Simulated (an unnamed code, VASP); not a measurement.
RbCl: VASP beside the unnamed code

File POSCAR:

```
RbCl
1.0
    3.9324570553      0.0000000000      0.0000000000
    0.0000000000      3.9324570553      0.0000000000
    0.0000000000      0.0000000000      3.9324570553
Rb Cl
1 1
Direct
    0.0000000000      0.0000000000      0.0000000000
    0.5000000000      0.5000000000      0.5000000000
```

Contents of INCAR.step1:

```
SYSTEM = RbCl
PREC     = Accurate       ! precision mode
ENCUT    = 520            ! plane-wave cutoff, eV
EDIFF    = 1E-5           ! SCF threshold, eV
ISMEAR   = 0              ! smearing method
SIGMA    = 0.01           ! smearing width, eV
LREAL    = .False.        ! projectors in reciprocal space
LASPH    = .True.         ! aspherical terms in the spheres
NELM     = 100            ! most SCF steps
ALGO     = Normal         ! electronic algorithm
ISIF     = 2              ! what is computed and relaxed
LWAVE    = .True.         ! write WAVECAR
LCHARG   = .False.        ! write CHGCAR
GGA      = PE             ! functional
NBANDS   = 15             ! bands
```

Contents of INCAR.step2:

```
SYSTEM = RbCl
PREC     = Accurate       ! precision mode
ENCUT    = 520            ! plane-wave cutoff, eV
EDIFF    = 1E-6           ! SCF threshold, eV
ISMEAR   = 0              ! smearing method
SIGMA    = 0.01           ! smearing width, eV
LREAL    = .False.        ! projectors in reciprocal space
LASPH    = .True.         ! aspherical terms in the spheres
NELM     = 100            ! most SCF steps
ALGO     = Normal         ! electronic algorithm
ISIF     = 2              ! what is computed and relaxed
LWAVE    = .False.        ! write WAVECAR
LCHARG   = .False.        ! write CHGCAR
GGA      = PE             ! functional
LHFCALC  = .True.         ! exact exchange
HFSCREEN = 0.2079         ! screening, 1/A
PRECFOCK = Normal       
ISTART   = 1            
NBANDS   = 15             ! bands
```

Contents of KPOINTS:

```
Automatic mesh
0
Gamma
  4 4 4
  0 0 0
```

Input for the unnamed code:

```yaml
crystal:
  lattice:
    - [3.9324570553, 0.0, 0.0]
    - [0.0, 3.9324570553, 0.0]
    - [0.0, 0.0, 3.9324570553]
  atoms:
    - { symbol: Rb, position: [0.0, 0.0, 0.0] }
    - { symbol: Cl, position: [0.5, 0.5, 0.5] }
kpoints:
  mp_grid: { grid: [4, 4, 4] }
hamiltonian:
  xc: hse06
scf:
  occupations: { method: fixed }
  n_extra_bands: 4
output:
  forces: true
  stress: true
  eigenvalues: true
```

Measurements of this composition are mostly on another form, of space group No. 225.

Alike in both runs: task single point; functional HSE06; k mesh 4 × 4 × 4; no spin polarisation.

```csv
,VASP,unnamed code
version,VASP 6.6.1,unnamed code
potentials or method,"VASP PAW PBE potentials, release 64 (Rb_sv, Cl)","plane waves, PAW"
plane-wave cutoff (eV),520,420
occupations,"gaussian, width 0.01 eV",fixed
valence electrons in the cell,16,16
```

```tsv
	VASP	unnamed code	unnamed code less VASP
gap on the k mesh at the Fermi level (eV)	6.33	6.32	-0.002
pressure (GPa)	0.6	0.6	0.00
```

The unnamed code warned: «stress_exchange_threshold_loose».

Caveats: the PAW data sets were made with another functional, which shifts forces and pressure a little (VASP). A k mesh can miss the band edges.

Time and hardware:

|  | VASP | unnamed code |
| --- | --- | --- |
| wall time | not given | 6.8 s |
| run on | 1 core | 4 threads |
| processor | Intel Xeon Platinum 8559C (Emerald Rapids) | Arm Neoverse V1 |
| launch command | `mpirun -np 1 vasp_std > vasp.out` | `dft run input.yaml --threads 4 --pin off --max-ram 3686MiB --backend cpu --events-out ev --progress --plain --runs-dir out` |

Each time is that of a single run on a shared host, so it is rough. A time includes anything else that the run computed. The unnamed code was a development build. These times show the scale of the cost.
